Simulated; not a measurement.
**Relaxing TaAl₃**

Computed with DFT PBE, scalar-relativistic, plane waves, PAW. Cutoff 420 eV, Γ-centred k mesh, Gaussian smearing, no spin polarisation in the final step.

This is the end of a relaxation of cell and atoms.

```
Ta Al
1.0
    -1.92959    1.92959    4.28247
     1.92959   -1.92959    4.28247
     1.92959    1.92959   -4.28247
Ta Al
1 3
Cartesian
  0.0000 0.0000 4.2825
  0.0000 0.0000 0.0000
  0.0000 1.9296 2.1412
  1.9296 0.0000 2.1412
```

Formation energies are uncorrected and refer to the elements' standard structures at the same level.

(1) What space group does it have?

(2) What is its formation energy per atom?

(3) Is it a metal?

Answers

(1) I4/mmm (No. 139). Conventional cell: a = 3.859 Å, c = 8.565 Å. Ta has 12 Al at 2.73–2.88 Å; Al on Wyckoff site a (1 atom of the primitive cell) has 4 Ta at 2.73 Å and 8 Al at 2.88 Å; around Al on Wyckoff site d (2 atoms of the primitive cell) lie 8 Al at 2.73–2.88 Å and 4 Ta at 2.88 Å.

(2) -0.31 eV/atom.

(3) Yes, bands cross the Fermi level on the 16×16×16 mesh.

The final run used a 16×16×16 mesh on its 4-atom cell and 0.10 eV smearing. For metals, differences of a few meV/atom aren't resolved. Spin–orbit coupling is left out.

Cost: 2 runs of about 0.6 core-minutes in all, on Intel Xeon 6975P-C (Granite Rapids) (shared hosts).